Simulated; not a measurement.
A run of the program is set up as follows.

Contents of input:

```
crystal:
  lattice:
    - [3.99, 0.0, 0.0]
    - [0.0, 3.99, 0.0]
    - [0.0, 0.0, 5.01]
  atoms:
    - { symbol: Pb, position: [0.5, 0.0, 0.76] }
    - { symbol: Pb, position: [0.0, 0.5, 0.24] }
    - { symbol: O, position: [0.5, 0.5, 0.0] }
    - { symbol: O, position: [0.0, 0.0, 0.0] }
hamiltonian:
  xc: { exchange: pbe, correlation: pbe, exx: { coeff: 0.4, omega: 0.2 } }
  pseudopotentials: { kind: paw }
kpoints:
  mp_grid: { grid: [4, 4, 3] }
scf:
  occupations: { method: fermi_dirac, width: 0.05 }
output:
  forces: true
  stress: true
  eigenvalues: true
```

(1) Predict the largest force.

(2) Predict the band gap on the k mesh.

Results:

(1) 1.005 eV/Å.

(2) 2.26 eV, indirect (least direct gap 3.88 eV).

Caveat: odd divisions of the mesh miss points on the zone boundary, where band edges often lie, so the gap on the mesh can be too wide; spin-orbit coupling is left out, which as a rule narrows the gap of such compounds by several tenths of an eV; the PAW data sets come from PBE, with cores solved anew for the run's functional, which leaves a small shift of forces and pressure; forces of over 1 eV/Å show positions far from the minimum, so gaps and moduli don't describe the material at rest.

Timing: a run of the calculation behind this (4 atoms in its input) needed 18 s of wall time on 2 threads of Intel Xeon 6975P-C (Granite Rapids), with a peak memory of 1.1 GiB. The command was `dft run input.yaml --threads 2 --pin off --max-ram 5632MiB --backend cpu --events-out ev --progress --plain --runs-dir out`. The host was shared, and the program was a development build.
